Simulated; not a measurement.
## Sr3Mg: what symmetry allows forces and stress to be

```yaml
crystal:
  lattice:
    - [5.40545, 0.00000, 0.00000]
    - [0.00000, 5.57496, 0.00000]
    - [0.00000, 0.00000, 5.40545]
  atoms:
    - { symbol: Sr, position: [0.50000, 0.49759, 0.00000] }
    - { symbol: Sr, position: [0.50000, 0.02721, 0.50000] }
    - { symbol: Sr, position: [0.00000, 0.49759, 0.50000] }
    - { symbol: Mg, position: [0.00000, 0.97761, 0.00000] }
```

All numbers below come from DFT PBE, scalar-relativistic, plane waves, PAW.

Plane waves to 420 eV, a k mesh through Γ of 8×8×8 on the computed 4-atom cell and Gaussian smearing (0.10 eV); no spin polarisation.

This distorted cell has space group P4mm, with 8 operations.

Question: Without a calculation: in which directions can each atom feel a force?

Answer: A force must be left unchanged by every operation that keeps its atom in place, so it lies in the space that those operations leave fixed. Atoms that the group maps onto each other feel forces of one size.
| atom | site symmetry | operations at the site | equivalent to atom | allowed force (Cartesian) |
| --- | --- | --- | --- | --- |
| Sr1 | 2mm. | 4 | 1 | along (0.00, 1.00, 0.00) |
| Sr2 | 4mm | 8 | 2 | along (0.00, 1.00, 0.00) |
| Sr3 | 2mm. | 4 | 1 | along (0.00, 1.00, 0.00) |
| Mg4 | 4mm | 8 | 4 | along (0.00, 1.00, 0.00) |

That leaves 3 independent force components of 12, tied by 1 condition that the forces sum to zero, so 2 remain. A relaxation in this cell that keeps the symmetry moves the atoms in these directions alone.

Question: And the stress tensor?

Answer: It must be invariant under the point group, which leaves 2 independent components: yz, xz, xy vanish; xx = zz.

Question: Do the computed values obey this?

Answer: Yes. Forces (eV/Å):
```
Sr1  0.000  0.247  0.000
Sr2  0.000 -0.670  0.000
Sr3  0.000  0.247  0.000
Mg4  0.000  0.176  0.000
```

Stress (GPa, compression positive, xx yy zz yz xz xy): 1.91 1.86 1.91 0.00 0.00 0.00. The program imposes the same operations on density, forces and stress, so this confirms the analysis and is no independent test of the calculation.

Run time: the PBE single point behind this (4 atoms in its input) took 20 s (wall time) on one thread (processor not recorded). Launch command: `dft run input.yaml --threads 1 --pin off --max-ram 1331MiB --backend cpu --events-out ev --progress --plain --runs-dir out`. The program was a development build.
